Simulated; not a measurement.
## Pt: equation of state with r2SCAN

Crystal: Pt.

```xyz
1
Lattice="-1.5842 1.5842 1.5842 1.5842 -1.5842 1.5842 1.5842 1.5842 -1.5842" Properties=species:S:1:pos:R:3 pbc="T T T"
Pt    0.0000    0.0000    0.0000
```

This isn't the form of Pt at room conditions, which is fcc.

- Program: an electronic-structure code
- Task: equation of state
- Functional: r2SCAN
- Potentials or basis: all-electron LAPW, scalar-relativistic
- Basis error allowed: 0.001 eV/atom
- k mesh: 12 × 12 × 12
- Occupations: fermi-dirac, width 0.05 eV
- Spin: no spin polarisation

```yaml
Equilibrium_volume: 15.46 Å³/atom
Bulk_modulus: 261 GPa
Pressure_derivative_of_the_bulk_modulus: 5.5
```

Energy against volume, from the lowest point:
| volume (Å³/atom) | energy (meV/atom) |
| --- | --- |
| 14.950 | 14.06 |
| 15.268 | 1.24 |
| 15.586 | 0.00 |
| 15.904 | 8.92 |
| 16.222 | 26.73 |
| 16.540 | 52.30 |
| 16.858 | 84.64 |

All runs of the series together: 92 s on 1 thread of Arm Neoverse V2, on a shared host.

Spin-orbit coupling is left out, which matters for the levels of Pt.
